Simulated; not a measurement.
An input and the part of its output that reports the observables at the nuclei.

The cell is a Materials Project structure (computed, not necessarily an observed phase).

```yaml
crystal:
  lattice:
    - [2.822207, -8.454763, 0.0]
    - [2.822207, 8.454763, 0.0]
    - [0.0, 0.0, 4.098036]
  atoms:
    - { symbol: Ba, position: [0.666987, 0.333013, 0.005018] }
    - { symbol: Ba, position: [0.333013, 0.666987, 0.005018] }
    - { symbol: Sr, position: [0.0, 0.0, 0.995175] }
    - { symbol: Ti, position: [0.164669, 0.835331, 0.486259] }
    - { symbol: Ti, position: [0.835331, 0.164669, 0.486259] }
    - { symbol: Ti, position: [0.5, 0.5, 0.48574] }
    - { symbol: O, position: [0.1626, 0.8374, 0.035523] }
    - { symbol: O, position: [0.8374, 0.1626, 0.035523] }
    - { symbol: O, position: [0.5, 0.5, 0.035605] }
    - { symbol: O, position: [0.834713, 0.67123, 0.527039] }
    - { symbol: O, position: [0.5, 0.0, 0.521863] }
    - { symbol: O, position: [0.165287, 0.32877, 0.527039] }
    - { symbol: O, position: [0.32877, 0.165287, 0.527039] }
    - { symbol: O, position: [0.0, 0.5, 0.521863] }
    - { symbol: O, position: [0.67123, 0.834713, 0.527039] }
kpoints:
  mp_grid: { grid: [4, 4, 5] }
scf:
  occupations: { method: fermi_dirac, width: 0.02 }
hamiltonian:
  xc: r2scan
  pseudopotentials: { kind: paw }
output:
  forces: true
  stress: true
  populations: true
  efg:
    quadrupole_moments_barn: { Ba: 0.236, Sr: 0.305, Ti: 0.247, O: -0.02558 }
    contact_densities: true
```

```sh
dft run input.yaml --threads 1 --pin off --max-ram 2560MiB --backend cpu --events-out ev --progress --plain --runs-dir out
```

Of the output, the block on the nuclei alone is shown; the set-up, the SCF iterations, energies, forces and stress are cut. One atom of each set with nearly equal values is shown.

```
--- PAW observables at the nuclei: V_zz in 10²¹ V/m², potentials from the cell's mean, atoms counted from 1 ---
  atom   1  Ba V_zz =    +1.194285   η = 0.0892   by run symmetry: allowed   C_q = +6.8151 MHz
            electrostatic potential = -9625.917913 V   contact ρ = 2064265.413536 e/Å³
  atom   3  Sr V_zz =    +1.063420   η = 0.7502   by run symmetry: allowed   C_q = +7.8426 MHz
            electrostatic potential = -5512.187763 V   contact ρ = 400754.375289 e/Å³
  atom   4  Ti V_zz =    +1.373720   η = 0.2792   by run symmetry: allowed   C_q = +8.2045 MHz
            electrostatic potential = -2528.047744 V   contact ρ = 56728.992464 e/Å³
  atom   6  Ti V_zz =    +1.516470   η = 0.6606   by run symmetry: allowed   C_q = +9.0570 MHz
            electrostatic potential = -2528.095726 V   contact ρ = 56729.206986 e/Å³
  atom   7  O  V_zz =    +1.969900   η = 0.2202   by run symmetry: allowed   C_q = -1.2184 MHz
            electrostatic potential = -626.911869 V   contact ρ = 2152.568333 e/Å³
  atom   9  O  V_zz =    +1.705099   η = 0.4469   by run symmetry: allowed   C_q = -1.0546 MHz
            electrostatic potential = -626.910137 V   contact ρ = 2152.590031 e/Å³
  atom  10  O  V_zz =    +2.766183   η = 0.1277   by run symmetry: allowed   C_q = -1.7109 MHz
            electrostatic potential = -627.061606 V   contact ρ = 2152.125905 e/Å³
  atom  11  O  V_zz =    +3.175996   η = 0.3184   by run symmetry: allowed   C_q = -1.9644 MHz
            electrostatic potential = -627.139510 V   contact ρ = 2152.145550 e/Å³
```

Hardware: 1 thread of Arm Neoverse V2 (aarch64; 8 cores open to the job, memory cap 2.5 GiB, no GPU), a shared host with a load of 0.2 a core. Wall time 90 s, CPU time 90 s, peak memory 1.2 GiB.

At this cell the r2SCAN pressure is -5 GPa, so with r2SCAN the cell would shrink if it were relaxed. The entry's cell may itself be off. The largest force is 0.3 eV/Å, so the atoms aren't at the calculated equilibrium and relaxing them would move these values. Without spin–orbit coupling (the program notes it for Ba and Sr) the gradients can shift by some per cent, and by up to a factor of two, as the program warns.
